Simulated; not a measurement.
Runs of the program on ZrSiS. It takes space group P4/nmm (No. 129, tetragonal). Conventional cell: a = 3.544 Å, b = 3.544 Å, c = 8.055 Å, α = 90.00°, β = 90.00°, γ = 90.00°. Around Zr (site symmetry 4mm) lie 5 S at 2.65 to 2.82 Å and 4 Si at 2.82 Å. S (site symmetry 4mm) has 5 Zr at 2.65 to 2.82 Å as nearest neighbours. Around Si (site symmetry -4m2) lie 4 Si at 2.51 Å and 4 Zr at 2.82 Å.

```csv
task,level,cell,k mesh,gap on the mesh (eV),pressure (GPa),relaxed volume (Å³/atom)
phonons,PBE,as given,6 × 6 × 4,none,-,-
relaxation of cell and atoms,PBE,relaxed,8 × 8 × 4,none,0.0,17.13
relaxation of cell and atoms,LDA,relaxed,8 × 8 × 4,none,0.0,16.26
relaxation of cell and atoms,PBEsol,relaxed,8 × 8 × 4,none,0.0,(a)
```

Alike in all rows: potentials or basis built-in PAW; no spin polarisation; cutoff (eV) 420; smearing fermi-dirac 0.05 eV.

Fill in the values left out.

(a) 16.58.

Caveats: the plane-wave basis is chosen anew once the cell has moved, so the energies of steps on either side of that aren't comparable (some runs); the PAW data sets come from PBE, with cores solved anew for the run's functional, which leaves a small shift of forces and pressure (some runs).

A k mesh can miss the band edges, and the runs leave out spin-orbit coupling on Zr.

A gap of «none» marks a metal or a gap under the smearing width.

Wall times: PBE cell relaxation (6 atoms), 32 s; LDA cell relaxation (6 atoms), 32 s; PBEsol cell relaxation (6 atoms), 33 s; PBE phonon run, 45 s. They ran on 2 threads of Intel Xeon at 2.7 GHz. The times give a sense of scale, and aren't a controlled comparison. The hosts were shared, and the program was a development build.
